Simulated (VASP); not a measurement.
# CsBr (Pm-3m) in VASP: a series of runs, part 2 of 2

VASP 6.6.1. Earlier steps stand in the parts before.

## 4. Single point, r2SCAN

File POSCAR:

```
CsBr
1.0
    4.2860000000      0.0000000000      0.0000000000
    0.0000000000      4.2860000000      0.0000000000
    0.0000000000      0.0000000000      4.2860000000
Cs Br
1 1
Direct
    0.0000000000      0.0000000000      0.0000000000
    0.5000000000      0.5000000000      0.5000000000
```

File INCAR.step1:

```
SYSTEM = CsBr
PREC = Accurate
ENCUT = 520
ISMEAR = 0
SIGMA = 0.01
LREAL = .FALSE.
LASPH = .TRUE.
NELM = 60
NBANDS = 15
GGA = PE
ALGO = Normal
EDIFF = 1E-4
LWAVE = .TRUE.
LCHARG = .FALSE.
LUSENCCL = .FALSE.
```

File INCAR.step2:

```
SYSTEM = CsBr
PREC = Accurate
ENCUT = 520
EDIFF = 1E-7
ISMEAR = 0
SIGMA = 0.01
LREAL = .FALSE.
LASPH = .TRUE.
NELM = 60
ALGO = Normal
ISIF = 2
LWAVE = .FALSE.
LCHARG = .FALSE.
METAGGA = R2SCAN
LMIXTAU = .TRUE.
NBANDS = 15
ISTART = 1
LUSENCCL = .FALSE.
```

File KPOINTS:

```
Automatic mesh
0
G
  4 4 4
  0 0 0
```

Potentials or basis: VASP PAW PBE potentials, release 64 (Cs_sv, Br).

Launch:

```sh
cat potpaw_PBE.64/Cs_sv/POTCAR potpaw_PBE.64/Br/POTCAR > POTCAR
cp INCAR.step1 INCAR
mpirun -np 1 vasp_std > vasp.out
cp INCAR.step2 INCAR
mpirun -np 1 vasp_std > vasp.out
```

OUTCAR:

```text
SYSTEM = CsBr
   PREC = Accurate
   ENCUT = 520
   EDIFF = 1E-7
   ISMEAR = 0
   LREAL = .FALSE.
   LASPH = .TRUE.
   NELM = 60
   ISIF = 2
   METAGGA = R2SCAN
   ISTART = 1

 ion  position               nearest neighbor table
   1  0.000  0.000  0.000-
   2  0.500  0.500  0.500-

  LATTYP: Found a simple cubic cell.
 ALAT       =     4.2860000000

  Lattice vectors:

 A1 = (   4.2860000000,   0.0000000000,   0.0000000000)
 A2 = (   0.0000000000,   4.2860000000,   0.0000000000)
 A3 = (   0.0000000000,   0.0000000000,   4.2860000000)

Analysis of symmetry for initial positions (statically):
=====================================================================
 Subroutine PRICEL returns:
 Original cell was already a primitive cell.

 Routine SETGRP: Setting up the symmetry group for a
 simple cubic supercell.

 Subroutine GETGRP returns: Found 48 space group operations
 (whereof 48 operations were pure point group operations)
 out of a pool of 48 trial point group operations.

The static configuration has the point symmetry O_h .

Analysis of symmetry for dynamics (positions and initial velocities):
=====================================================================
 Subroutine PRICEL returns:
 Original cell was already a primitive cell.

 Routine SETGRP: Setting up the symmetry group for a
 simple cubic supercell.

 Subroutine GETGRP returns: Found 48 space group operations
 (whereof 48 operations were pure point group operations)
 out of a pool of 48 trial point group operations.

The dynamic configuration has the point symmetry O_h .

 Subroutine INISYM returns: Found 48 space group operations
 (whereof 48 operations are pure point group operations),
 and found     1 'primitive' translations

----------------------------------------------------------------------------------------

                                     Primitive cell

  volume of cell :      78.7329

  direct lattice vectors                    reciprocal lattice vectors
     4.286000000  0.000000000  0.000000000     0.233317779  0.000000000  0.000000000
     0.000000000  4.286000000  0.000000000     0.000000000  0.233317779  0.000000000
     0.000000000  0.000000000  4.286000000     0.000000000  0.000000000  0.233317779

  length of vectors
     4.286000000  4.286000000  4.286000000     0.233317779  0.233317779  0.233317779

  position of ions in fractional coordinates (direct lattice)
     0.000000000  0.000000000  0.000000000
     0.500000000  0.500000000  0.500000000

  ion indices of the primitive-cell ions
   primitive index   ion index
                 1           1
                 2           2

----------------------------------------------------------------------------------------

 KPOINTS: Automatic mesh

Automatic generation of k-mesh.
 Grid dimensions read from file:
 generate k-points for:    4    4    4

 Generating k-lattice:

  Cartesian coordinates                     Fractional coordinates (reciprocal lattice)
     0.058329445  0.000000000  0.000000000     0.250000000  0.000000000  0.000000000
     0.000000000  0.058329445  0.000000000     0.000000000  0.250000000  0.000000000
     0.000000000  0.000000000  0.058329445     0.000000000  0.000000000  0.250000000

  Length of vectors
[... 23 lines left out ...]
   number of dos      NEDOS =    301   number of ions     NIONS =      2
   total plane-waves  NPLWV =  32768
   dimension x,y,z NGX =    32 NGY =   32 NGZ =   32
   dimension x,y,z NGXF=    64 NGYF=   64 NGZF=   64
   ions per type =               1   1
   NGX,Y,Z   is equivalent  to a cutoff of  12.41, 12.41, 12.41 a.u.
   NGXF,Y,Z  is equivalent  to a cutoff of  24.82, 24.82, 24.82 a.u.
 SYSTEM =  CsBr
   PREC   = accura    normal or accurate (medium, high low for compatibility)
   ISTART =      1    job   : 0-new  1-cont  2-samecut
   ICHARG =      0    charge: 1-file 2-atom 10-const
   ISPIN  =      1    spin polarized calculation?
   LNONCOLLINEAR =      F non collinear calculations
   LSORBIT =      F    spin-orbit coupling
   LASPH  =      T    aspherical Exc in radial PAW
   ENCUT  =  520.0 eV  38.22 Ry    6.18 a.u.   7.97  7.97  7.97*2*pi/ulx,y,z
   NELM   =     60;   NELMIN=  2; NELMDL=  0     # of ELM steps
   EDIFF  = 0.1E-06   stopping-criterion for ELM
   LREAL  =      F    real-space projection
   EDIFFG = 0.1E-05   stopping-criterion for IOM
   NSW    =      0    number of steps for IOM
   IBRION =     -1    ionic relax: 0-MD 1-quasi-New 2-CG
   NFREE  =      0    steps in history (QN), initial steepest desc. (CG)
   ISIF   =      2    stress and relaxation
   ISYM   =      2    0-nonsym 1-usesym 2-fastsym
   POTIM  = 0.5000    time-step for ionic-motion
   TEBEG  =    0.0;   TEEND  =   0.0 temperature during run
   PSTRESS=    0.0 pullay stress
   NELECT =      16.0000    total number of electrons
   NUPDOWN=      -1.0000    fix difference up-down
   EMIN   =  10.00;   EMAX   =-10.00  energy-range for DOS
   EFERMI =   0.00;   METHOD = LEGACY
   ISMEAR =     0;   SIGMA  =   0.01  broadening in eV -4-tet -1-fermi 0-gaus
   EFERMI_NEDOS =   21; number of points for ismear=-14 and -15
   IALGO  =     38    algorithm
   IMIX   =      4    mixing-type and parameters
     AMIX     =   0.40;   BMIX     =  1.00
     AMIX_MAG =   1.60;   BMIX_MAG =  1.00
  volume/ion in A,a.u.               =      39.37       265.66
  Fermi-wavevector in a.u.,A,eV,Ry     =   0.962489  1.818841 12.604247  0.926386
  Thomas-Fermi vector in A             =   2.091953
   LORBIT       =      0    0 simple, 1 ext, 2 COOP (PROOUT), +10 PAW based schemes
   METAGGA = R2SCAN    functional components
   LHFCALC =     F    Hartree Fock is set to
   AEXX    =    0.0000 exact exchange contribution
   IVDW    =     0    specifies the selected vdW correction
   LEPSILON=     F    determine dielectric tensor
   LRPA    =     F    only Hartree local field effects (RPA)
 non-spin polarized calculation
 Gauss-broadening in eV      SIGMA  =   0.01
  energy-cutoff  :      520.00
  volume of cell :       78.73
 maximum number of plane-waves:      2176
 NGX is ok and might be reduce to    32
   NGX = 15   NGY = 15   NGZ = 15

 number of electron      15.9999999 magnetization

 Free energy of the ion-electron system (eV)
  ---------------------------------------------------
  ext. energy  EPLUGINS =         0.00000000
  ---------------------------------------------------
  free energy    TOTEN  =       -42.32104412 eV

  energy without entropy =      -42.32104412  energy(sigma->0) =      -42.32104412

 E-fermi :  -0.6021     XC(G=0):  -8.4615

 val. band max:       -0.6568970163   @ k =   0.0000   0.0000   0.0000
 cond. band min:       4.6294573381   @ k =   0.0000   0.0000   0.0000
 fundamental gap:      5.2863543544
 Fermi energy:        -0.6020688825

 k-point     1 :       0.0000    0.0000    0.0000
  band No.  band energies     occupation
      1     -20.9652      2.00000
      2     -13.4574      2.00000
      3      -7.1821      2.00000
      4      -7.1821      2.00000
      5      -7.1821      2.00000
      6      -0.6569      2.00000
      7      -0.6569      2.00000
      8      -0.6569      2.00000
      9       4.6295      0.00000
     10       4.7417      0.00000
     11       4.7417      0.00000
     12       9.1646      0.00000
     13       9.1646      0.00000
     14       9.1646      0.00000
[... 149 lines left out ...]
      2     -13.2709      2.00000
      3      -7.5897      2.00000
      4      -7.5897      2.00000
      5      -7.5897      2.00000
      6      -1.8384      2.00000
      7      -1.8384      2.00000
      8      -1.8384      2.00000
      9       8.3470      0.00000
     10       8.3470      0.00000
     11       8.3470      0.00000
     12       9.2439      0.00000
     13       9.2439      0.00000
     14       9.2439      0.00000
     15      11.3288      0.00000

------------------------ aborting loop because EDIFF is reached ----------------------------------------

  FORCE on cell =-STRESS in cart. coord.  units (eV):
  Direction    XX          YY          ZZ          XY          YZ          ZX
  --------------------------------------------------------------------------------------
  -------------------------------------------------------------------------------------
  Total        0.2395401      0.2395401      0.2395401     -0.0000000      0.0000000     -0.0000000
  in kB        4.8745241      4.8745241      4.8745241     -0.0000000      0.0000000     -0.0000000
  external PRESSURE =       4.8745241 kB  Pullay stress =       0.0000000 kB

 VOLUME and BASIS-vectors are now :
 -----------------------------------------------------------------------------
  energy-cutoff  :      520.00
  volume of cell :       78.73
      direct lattice vectors                 reciprocal lattice vectors
     4.286000000  0.000000000  0.000000000     0.233317779  0.000000000  0.000000000
     0.000000000  4.286000000  0.000000000     0.000000000  0.233317779  0.000000000
     0.000000000  0.000000000  4.286000000     0.000000000  0.000000000  0.233317779

 POSITION                                       TOTAL-FORCE (eV/Angst)
 -----------------------------------------------------------------------------------
      0.00000      0.00000      0.00000         0.000000      0.000000      0.000000
      2.14300      2.14300      2.14300         0.000000      0.000000      0.000000
 -----------------------------------------------------------------------------------
    total drift:                                0.000000      0.000000     -0.000000

  FREE ENERGIE OF THE ION-ELECTRON SYSTEM (eV)
  ---------------------------------------------------
  free  energy   TOTEN  =       -42.3210441249 eV

  energy  without entropy=      -42.3210441249  energy(sigma->0) =      -42.32104412
```

It took 57 s on 1 × NVIDIA H100 80GB with 1 thread of AMD EPYC 7R13 (Zen 3), shared host; peak memory 1.2 GiB.

What came out:

| Property | Result |
| --- | --- |
| Free energy | -42.3210 eV |
| Pressure | 0.5 GPa |
| Band gap on the k mesh | 5.29 eV, direct |

Levels at points of the mesh, in eV from the valence-band top:
| k point | band 5 | band 6 | band 7 | band 8 | band 9 | band 10 | band 11 | band 12 |
| --- | --- | --- | --- | --- | --- | --- | --- | --- |
| (0.00, 0.00, 0.00) | -6.53 | 0.00 | 0.00 | 0.00 | 5.29 | 5.40 | 5.40 | 9.82 |
| (0.50, 0.00, 0.00) | -6.42 | -1.31 | -0.21 | -0.21 | 6.43 | 7.97 | 8.51 | 8.94 |
| (0.50, 0.50, 0.00) | -6.35 | -0.58 | -0.58 | 0.00 | 5.85 | 6.13 | 7.87 | 7.87 |
| (0.50, 0.50, 0.50) | -6.93 | -1.18 | -1.18 | -1.18 | 9.00 | 9.00 | 9.00 | 9.90 |

Caveat: the PAW data sets were made with another functional, which shifts forces and pressure a little; spin-orbit coupling is left out, which moves the levels of the heavy elements. r2SCAN opens gaps a little over a GGA but as a rule still falls short of measured ones.

## 5. Summary

| level | potentials or basis | gap on the mesh (eV) | pressure (GPa) |
| --- | --- | --- | --- |
| LDA | VASP PAW LDA potentials, release 64 (Cs_sv, Br) | 4.14 | -1.6 |
| PBEsol | VASP PAW PBE potentials, release 64 (Cs_sv, Br) | 4.33 | -0.4 |
| r2SCAN | VASP PAW PBE potentials, release 64 (Cs_sv, Br) | 5.29 | 0.5 |

Alike in all rows: task single point; no spin polarisation; cell as given; k mesh 4 × 4 × 4; cutoff (eV) 520; smearing gaussian 0.01 eV.

Caveats: spin-orbit coupling is left out, which moves the levels of the heavy elements; the PAW data sets were made with another functional, which shifts forces and pressure a little (some runs).

Total energies depend on the potentials used, so only differences within one code and one set of settings carry meaning.
